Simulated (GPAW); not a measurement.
Runs of GPAW 26.7.0 on CdS (Greenockite). Symmetry: P6_3mc, No. 186, hexagonal system. The conventional cell has a = 4.150 Å, b = 4.150 Å, c = 6.737 Å, α = 90.00°, β = 90.00°, γ = 120.00°. Around Cd (site symmetry 3m) lie 4 S at 2.53 to 2.54 Å. Around S (site symmetry 3m) lie 4 Cd at 2.53 to 2.54 Å. 

```tsv
task	level	potentials or basis	spin	cell	k mesh	cutoff (eV)	smearing	maxiter	band path	band points	spin axis theta (degrees)	spin axis phi (degrees)	grid spacing	mesh quality	gap on the mesh (eV)	pressure (GPa)	V0 of scaled cells (Å³/atom)	relaxed volume (Å³/atom)	B0 (GPa)	largest force (eV/Å)
band structure	r4SCAN	GPAW PAW data sets (gpaw-data 1.2.1), pw	SOC, no magnetisation	as given	5 × 5 × 3	600	fermi-dirac 0.05 eV	150	GMKGALHA,LM,KH	80	54.7	45	-	not flagged	1.54	0.0	-	-	-	-
relaxation of cell and atoms	r4SCAN	GPAW PAW data sets (gpaw-data 1.2.1), pw	off	relaxed	5 × 5 × 3	600	fermi-dirac 0.05 eV	150	-	-	-	-	-	not flagged	(b)	0.0	-	(d)	-	-
equation of state	PBE	SG15 ONCV 1.2, pw	off	as given	5 × 5 × 3	1100	fermi-dirac 0.05 eV	150	-	-	-	-	-	not flagged	-	-	(c)	-	54	-
equation of state	vdW-DF-cx	GPAW PAW data sets (gpaw-data 1.2.1), pw	off	as given	5 × 5 × 3	600	fermi-dirac 0.05 eV	150	-	-	-	-	-	not flagged	-	-	25.25	-	59	-
single point	PBE	GPAW PAW data sets (gpaw-data 1.2.1), pw	off	as given	6 × 6 × 3	450	fermi-dirac 0.05 eV	120	-	-	-	-	-	not flagged	1.18	1.0	-	-	-	(a)
relaxation of cell and atoms	SOGGA	PAW data sets generated in the run's folder for this functional, pw	off	relaxed	5 × 5 × 3	600	fermi-dirac 0.05 eV	150	-	-	-	-	-	not flagged	1.07	-0.1	-	24.60	-	-
band structure	PBE	GPAW PAW data sets (gpaw-data 1.2.1), lcao:dzp	off	as given	5 × 5 × 3	-	fermi-dirac 0.05 eV	150	GMKGALHA,LM,KH	60	-	-	0.2 Å	not flagged	1.19	-	-	-	-	0.06
```

Question: Estimate the missing entries.

Answer: (a) 0.07; (b) 1.55; (c) 26.13; (d) 25.13.

Caveats: the PAW data sets were made with another functional, which shifts forces and pressure a little (some runs); the forces don't sum to zero, a sign of grid noise (some runs); the real-space grid changes only in steps as the cell moves (some runs); the cell was scaled at fixed shape and fractional positions, which overstates the stiffness of a crystal with free parameters, most of all of layers and chains (some runs); spin-orbit coupling was added after a scalar SCF, so levels and gaps hold it while energy, forces, pressure and moments don't (some runs); this program's spin-orbit splittings come out too wide for heavy elements (some runs); the cutoff is short for stress and forces, so pressures can be off by a GPa or more (some runs).

A k mesh can miss the band edges, and rows without SOC leave out spin-orbit coupling on Cd.

Wall times with 4 atoms in the input: PBE single point, 21 s; PBE band structure, 33 s; SOGGA cell relaxation, 79 s; vdW-DF-cx equation of state, 85 s; r4SCAN cell relaxation, 2.4 min; r4SCAN band structure, 4.1 min; PBE equation of state, 4.9 min. They ran on one thread of various Arm Neoverse and Intel Xeon processors. Each time covers all that its run computed. The hosts were shared, so the times are rough.
